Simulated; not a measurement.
The system is CdS (Hawleyite).

```
CELL_PARAMETERS angstrom
0.00000 2.91650 2.91650
2.91650 0.00000 2.91650
2.91650 2.91650 0.00000
ATOMIC_POSITIONS crystal
Cd 0.00000 0.00000 0.00000
S 0.75000 0.75000 0.75000
```

Base run:

- Program: an electronic-structure code
- Functional: PBE
- Potentials or basis: all-electron LAPW, scalar-relativistic
- Cutoff: 246 eV (chosen from the basis error)
- Basis error allowed: 0.001 eV/atom
- k mesh: 8 × 8 × 8
- Occupations: gaussian, width 0.022 eV
- Spin: no spin polarisation

Its results: band gap on the k mesh 1.15 eV, direct; pressure 2.9 GPa.

Question: The run is repeated on the same cell with these changes: functional from PBE to r2SCAN; occupations from gaussian, width 0.022 eV to fermi-dirac, width 0.05 eV. What comes out?

Answer: Band gap on the k mesh 1.60 eV, direct; pressure 1.5 GPa.

Timing: of two timed runs behind this (inputs of 2 atoms), the shorter took 21 s of wall time and the longer 36 s, on one thread of Intel Xeon at 2.5 GHz (Skylake/Cascade Lake). The hosts were shared, so the times are rough. The program was a development build.
